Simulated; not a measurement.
# BaHCl (P4/nmm): reference runs

Aim: a first look at BaHCl with PBEsol, on the cell as given.

All numbers are computed with an electronic-structure code; they aren't measurements. Logs are shortened: lines on timing, memory, paths and dates and some standing lists are left out, and cuts for length are marked.

## Step 1: The structure

Symmetry: P4/nmm, No. 129, tetragonal system. The conventional cell has a = 4.408 Å, b = 4.408 Å, c = 7.202 Å, α = 90.00°, β = 90.00°, γ = 90.00°. Ba (site symmetry 4mm) is surrounded by 4 H at 2.69 Å. Cl (site symmetry 4mm) is surrounded by 5 Ba at 3.13 to 3.27 Å and 4 H at 3.35 Å. H (site symmetry -4m2) has 4 Ba at 2.69 Å as nearest neighbours.

## Step 2: Single point, PBEsol

Contents of input.yaml:

```yaml
crystal:
  lattice:
    - [4.408, 0.0, 0.0]
    - [0.0, 4.408, 0.0]
    - [0.0, 0.0, 7.202]
  atoms:
    - { symbol: Ba, position: [0.5, 0.0, 0.785] }
    - { symbol: Ba, position: [0.0, 0.5, 0.215] }
    - { symbol: Cl, position: [0.5, 0.0, 0.35] }
    - { symbol: Cl, position: [0.0, 0.5, 0.65] }
    - { symbol: H, position: [0.5, 0.5, 0.0] }
    - { symbol: H, position: [0.0, 0.0, 0.0] }
kpoints:
  mp_grid: { grid: [6, 6, 4] }
scf:
  occupations: { method: fermi_dirac, width: 0.05 }
hamiltonian:
  xc: pbesol
  pseudopotentials: { kind: all_electron, lapw: { basis_error: 0.001 } }
output:
  forces: true
  stress: true
  eigenvalues: true
  populations: true
```

Potentials or basis: all-electron LAPW, scalar-relativistic.

Run with:

```bash
> dft run input.yaml --threads 4 --pin off --max-ram 12288MiB --backend cpu --events-out ev --progress --plain --runs-dir out
```

What it wrote:

```text
Warning: RAYON_NUM_THREADS=4 ignored (pool sized by the plan → 4); use --threads N
Ba: projections on atomic orbitals take those of the free atom 1s2 2s2 2p6 3s2 3p6 3d10 4s2 4p6 4d10 5s2 5p6 6s2, of charge +0.00 (hamiltonian.pseudopotentials.projection_atoms)
Cl: projections on atomic orbitals take those of the free atom 1s2 2s2 2p6 3s2 3p5, of charge +0.00 (hamiltonian.pseudopotentials.projection_atoms)
H: projections on atomic orbitals take those of the free atom 1s1, of charge +0.00 (hamiltonian.pseudopotentials.projection_atoms)
LAPW: plane waves up to 6.214 Å⁻¹, error target 1.0e-3 eV per atom; small_component_spin mean_spin; H in spheres of 1.068 Å, 1 of its electrons in bands, Dirac shells []; Cl in spheres of 1.507 Å, 15 of its electrons in bands, Dirac shells []; Ba in spheres of 1.626 Å, 28 of its electrons in bands, Dirac shells [] (how accurate: hamiltonian.pseudopotentials.lapw.basis_error, Limitations)
Engine: dft, x86_64-unknown-linux-gnu
Pseudopotentials: kind: all_electron
Pseudopotential: Ba, LAPW, valence charge 28, lapw/all_electron/scalar/gaussian/Ba, Koelling and Harmon's equation, gaussian nucleus
Pseudopotential: Cl, LAPW, valence charge 15, lapw/all_electron/scalar/gaussian/Cl, Koelling and Harmon's equation, gaussian nucleus
Pseudopotential: H, LAPW, valence charge 1, lapw/all_electron/scalar/gaussian/H, Koelling and Harmon's equation, gaussian nucleus
Functional definition: PBEsol
  exchange = pbesol_x
  correlation = pbesol_c
Crystal: 6 atoms, lattice volume = 139.938 Å³
Basis set: ecut = 147.0991087534064 eV, 579 PW (Γ), exchange–correlation at level 2
Bands: 53, of which v1, the nominal top of the filled ones, is band 44 counted from 1 (43 counted from 0)
Symmetry: 16 space group operations
Space group: P4/nmm (ITA 129), of the structure as read, at distance tolerance 5.2e-5 Å
k-points: 30 of 144
Non-local potential: Ba, projectors of the file, none
Non-local potential: Cl, projectors of the file, none
Non-local potential: H, projectors of the file, none
Initial density: superposition of atomic densities (chi_scale 0.1, normalization cell, long waves kept (reshape's long-wave potential 0.39 eV rms))
Initial wavefunctions: plane waves of lowest kinetic energy (no species holds an atomic orbital)
Functional: x = pbesol(κ = 0.804, μ = 0.12345679012345678), c = pbesol(β = 0.046)
iter 1 solved again at ethr=2.38e-3 eV; its pass at ethr=1.00e-1 eV (dr2=2.09e0 eV) is discarded
SCF iter   1: F=—  HF=-467691.576417 eV  |F-HF|=—  |Δ(HF+E_count)|=         —  Δρ=2.60e-2  dr2=2.09e0  ethr=2.38e-3  ⟨swp⟩=2.1  Hψ=10312  notcnv=0
preconditioner: auto → Resta (q_TF=auto, 2.525 Å⁻¹)  ε∞=3.0  [insulator: Δε(μ)=4.083 eV  Ē_g=12.656 eV  σ=0.050 eV  W_gap=1.00  n_scr=36 (ndim 8)  ℏωp=17.8 eV  f_vac=0.001  D(μ)=0.00/eV (n_scr^D=0)  ε∞_Penn≈3.0]
SCF iter   2: F=—  HF=-467690.554797 eV  |F-HF|=—  |Δ(HF+E_count)|=    1.02e0  Δρ=1.27e-2  dr2=4.86e-1  ethr=2.38e-3  ⟨swp⟩=3.1  Hψ=5660  notcnv=0
SCF iter   3: F=—  HF=-467690.432708 eV  |F-HF|=—  |Δ(HF+E_count)|=   1.22e-1  Δρ=4.34e-3  dr2=5.08e-2  ethr=5.52e-4  ⟨swp⟩=3.1  Hψ=5583  notcnv=0
SCF iter   4: F=—  HF=-467690.454216 eV  |F-HF|=—  |Δ(HF+E_count)|=         —  Δρ=1.50e-3  dr2=6.37e-3  ethr=5.77e-5  ⟨swp⟩=2.0  Hψ=5426  notcnv=0
the basis was enlarged: its passes take 322.5 KiB over the memory plan, 4 of 4 planned eigensolver slots
iter 5 solved again at ethr=5.23e-7 eV; its pass at ethr=7.24e-6 eV (dr2=4.60e-4 eV) is discarded
SCF iter   5: F=—  HF=-467690.455639 eV  |F-HF|=—  |Δ(HF+E_count)|=   1.42e-3  Δρ=4.24e-4  dr2=4.60e-4  ethr=5.23e-7  ⟨swp⟩=2.0  Hψ=8708  notcnv=0
SCF iter   6: F=—  HF=-467690.456067 eV  |F-HF|=—  |Δ(HF+E_count)|=   4.28e-4  Δρ=1.38e-4  dr2=4.13e-5  ethr=5.23e-7  ⟨swp⟩=3.0  Hψ=5283  notcnv=0
SCF iter   7: F=—  HF=-467690.456150 eV  |F-HF|=—  |Δ(HF+E_count)|=   8.27e-5  Δρ=4.99e-5  dr2=8.85e-6  ethr=4.70e-8  ⟨swp⟩=3.0  Hψ=5458  notcnv=0
SCF iter   8: F=—  HF=-467690.456153 eV  |F-HF|=—  |Δ(HF+E_count)|=   2.57e-6  Δρ=1.42e-5  dr2=5.43e-7  ethr=1.01e-8  ⟨swp⟩=3.0  Hψ=5284  notcnv=0
SCF iter   9: F=-467690.456153 eV  HF=-467690.456153 eV  |F-HF|=7.57e-9  |Δ(HF+E_count)|=   3.40e-7  Δρ=5.36e-6  dr2=9.25e-8  ethr=6.17e-10  ⟨swp⟩=3.0  Hψ=5306  notcnv=0
SCF 1 converged in 9 iterations: F = -467690.456153 eV  dr2 = 9.25e-8
SCF converged after 9 iterations
Free energy (F): -467690.456153 eV
Harris-Foulkes:  -467690.456153 eV  (|F-HF|=7.57e-9)
Internal energy: -467690.456153 eV  (E = F + TS)
E sigma→0 (E₀):  -467690.456153 eV
Fermi energy:    8.466291 eV
--- Per-component energies (eV) ---
  E_band       = -7547.517783
  E_kinetic    = 496770.155376
  E_xc         = -12128.358582
  E_electrostatic = -952332.252946  (all electrons and nuclei)
  E_smearing   = -0.000000  (= −TS)
  E_closure    = 0.000000  (closes the sum)
  E_atoms      = -467665.767482  (free atoms, spherical and without spin; not in F)
  Σ components = -467690.456153   (vs F -467690.456153, Δ=0.00e0)
  Basis errors (estimates in eV, not in F): energy 4.0e-4 per atom: plane waves 3.6e-4 (1.9e-4 summed), levels above the bands 1.1e-47, relativity 8.2e-9, radial functions 3.3e-5, core shells 1.4e-10; eigenvalues (radial functions only) 1.7e-5; not estimated: angular momenta, meshes, grids; target (lapw.basis_error) 1.0e-3; muffin-tin radii H 1.068 Å, Cl 1.507 Å, Ba 1.626 Å
--- Forces (eV/Å), atoms counted from 1 ---
  atom   1  Ba     0.00000000     0.00000000     0.28308202
  atom   2  Ba     0.00000000     0.00000000    -0.28308202
  atom   3  Cl     0.00000000     0.00000000    -0.10249552
  atom   4  Cl     0.00000000     0.00000000     0.10249552
  atom   5  H      0.00000000     0.00000000    -0.00000000
  atom   6  H      0.00000000     0.00000000     0.00000000
  max |Σ_I F_I| component: 1.04e-17 eV/Å
--- Stress (GPa, compression-positive) ---
       -1.840062       0.000000       0.000000
        0.000000      -1.840062       0.000000
        0.000000       0.000000      -1.194492
  P = ⅓ Tr σ = -1.6249 GPa (-16.249 kbar)
--- Band table (eV; the first three rows and the last of 30) ---
  k-point 0: bands = ["-237.8404", "-237.8404", "-228.5174", "-228.5174", "-177.0514", "-177.0514", "-177.0514", "-177.0514", "-177.0422", "-177.0422", "-165.7331", "-165.7331", "-165.7331", "-165.7331", "-165.7294", "-165.7294", "-74.6603", "-74.6603", "-74.6581", "-74.6581", "-74.6567", "-74.6567", "-74.6545", "-74.6545", "-74.6545", "-74.6545", "-18.9417", "-18.8952", "-7.4451", "-7.0911", "-4.2382", "-4.1019", "-4.1019", "-4.0039", "-3.9656", "-3.9656", "4.0151", "4.4001", "4.4001", "4.7459", "4.9692", "4.9692", "5.9492", "6.5513", "10.5635", "11.1364", "11.5962", "11.7084", "11.7084", "12.2068", "12.5821", "13.3887", "13.6853"]
  k-point 1: bands = ["-237.8404", "-237.8404", "-228.5174", "-228.5174", "-177.0514", "-177.0514", "-177.0514", "-177.0514", "-177.0422", "-177.0422", "-165.7331", "-165.7331", "-165.7331", "-165.7331", "-165.7294", "-165.7294", "-74.6603", "-74.6603", "-74.6581", "-74.6581", "-74.6568", "-74.6567", "-74.6545", "-74.6545", "-74.6545", "-74.6545", "-18.9377", "-18.8992", "-7.4577", "-7.0912", "-4.2869", "-4.0880", "-4.0880", "-3.9801", "-3.9801", "-3.9031", "3.9343", "4.3114", "4.3905", "4.3905", "4.9790", "4.9790", "6.4662", "6.5692", "10.1929", "11.0665", "11.8348", "11.8348", "12.2175", "12.4141", "12.6748", "13.2352", "13.6916"]
  k-point 2: bands = ["-237.8404", "-237.8404", "-228.5174", "-228.5174", "-177.0514", "-177.0514", "-177.0514", "-177.0514", "-177.0422", "-177.0422", "-165.7331", "-165.7331", "-165.7331", "-165.7331", "-165.7294", "-165.7294", "-74.6603", "-74.6603", "-74.6581", "-74.6581", "-74.6567", "-74.6567", "-74.6545", "-74.6545", "-74.6545", "-74.6545", "-18.9325", "-18.9044", "-7.4696", "-7.0919", "-4.3133", "-4.0688", "-4.0688", "-3.9999", "-3.9999", "-3.8238", "3.8752", "3.9996", "4.3812", "4.3812", "4.9885", "4.9885", "6.5876", "6.8497", "9.9598", "10.9192", "11.9951", "11.9951", "12.8013", "12.9057", "12.9481", "12.9752", "13.6018"]
  k-point 29: bands = ["-237.8404", "-237.8404", "-228.5174", "-228.5174", "-177.0514", "-177.0514", "-177.0514", "-177.0514", "-177.0422", "-177.0422", "-165.7331", "-165.7331", "-165.7331", "-165.7331", "-165.7294", "-165.7294", "-74.6603", "-74.6603", "-74.6581", "-74.6581", "-74.6567", "-74.6567", "-74.6545", "-74.6545", "-74.6545", "-74.6545", "-18.8785", "-18.8785", "-7.2242", "-7.2242", "-4.4462", "-4.4462", "-4.2790", "-4.2790", "-4.0187", "-4.0187", "3.9294", "3.9294", "4.2621", "4.2621", "4.9051", "4.9051", "6.5681", "6.5681", "11.9709", "11.9709", "12.6983", "12.6983", "14.0491", "14.0491", "14.4998", "14.4998", "14.6046"]
--- Löwdin populations: 6 sites ---
  site symbol       q [e]
     0     Ba     54.3760
     1     Ba     54.3760
     2     Cl     17.7067
     3     Cl     17.7067
     4      H      1.6672
     5      H      1.6672
  spilling = 0.003379 (of n_electrons = 148.000000)
```

Wall time 7.7 s (4 threads of Intel Xeon Platinum 8375C at 2.90GHz (Ice Lake), shared host); peak memory 0.53 GiB.

Results:

| Property | Result |
| --- | --- |
| Free energy | -467690.4562 eV |
| Pressure | -1.6 GPa |
| Largest force | 0.283 eV/Å |
| Band gap on the k mesh | 3.11 eV, direct |
| Loewdin charges | Ba +1.62; Cl -0.71; H -0.67 e |

Forces on the atoms (eV/Å):
```
Ba   0.000  0.000  0.283
Ba   0.000  0.000 -0.283
Cl   0.000  0.000 -0.102
Cl   0.000  0.000  0.102
H    0.000  0.000  0.000
H    0.000  0.000  0.000
```

Stress tensor (GPa, compression positive):
```
-1.84  0.00  0.00
 0.00 -1.84  0.00
 0.00  0.00 -1.19
```

Levels at points of the mesh, in eV from the valence-band top:
| k point | band 42 | band 43 | band 44 | band 45 | band 46 | band 47 |
| --- | --- | --- | --- | --- | --- | --- |
| (0.00, 0.00, 0.00) | -1.88 | -0.90 | -0.30 | 3.71 | 4.29 | 4.75 |
| (0.00, 0.00, -0.50) | -1.86 | -0.26 | 0.00 | 3.11 | 4.07 | 5.15 |
| (0.00, -0.50, 0.00) | -2.18 | -0.30 | -0.30 | 4.71 | 4.71 | 5.05 |
| (0.00, -0.50, -0.50) | -2.26 | -0.10 | -0.10 | 4.81 | 4.81 | 5.67 |
| (-0.50, -0.50, 0.00) | -1.96 | -0.30 | -0.30 | 4.15 | 4.15 | 6.72 |
| (-0.50, -0.50, -0.50) | -1.94 | -0.28 | -0.28 | 5.12 | 5.12 | 5.85 |

Caveat: the atomic charges don't sum to the cell's charge; spin-orbit coupling is left out, which moves the levels of the heavy elements. A k mesh can miss the band edges.
